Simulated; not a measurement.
The system is BN.

```xyz
2
Lattice="0.0000 1.8130 1.8130 1.8130 0.0000 1.8130 1.8130 1.8130 0.0000" Properties=species:S:1:pos:R:3 pbc="T T T"
N     0.9065    0.9065    0.9065
B     0.0000    0.0000    0.0000
```

The cell is a database's computed one.

Program: an electronic-structure code. Alike in all runs: potentials or basis all-electron LAPW, scalar-relativistic; no spin polarisation; cell as given; k mesh 13 × 13 × 13; basis error allowed 0.001 eV/atom.

Problem. Order these runs on this cell by their band gap on the k mesh, lowest first.
A. level r2SCAN; cutoff (eV) 446; smearing fermi-dirac 0.05 eV
B. level RPBE; cutoff (eV) 445; smearing gaussian 0.02 eV
C. level LDA; cutoff (eV) 448; smearing fermi-dirac 0.05 eV

Solution. C (4.42 eV), B (4.57 eV), A (5.05 eV).

Caveats: an odd mesh through Γ misses points on the zone boundary, where band edges often lie (some runs).

Runs at the PBE level aren't shown here.

Run times: 3 timed runs behind this (inputs of 2 atoms) needed 6 to 8.8 s of wall time each, on one thread of Arm Neoverse V2 or Intel Xeon Platinum 8488C (Sapphire Rapids). The hosts were shared, so the times are rough. The program was a development build.
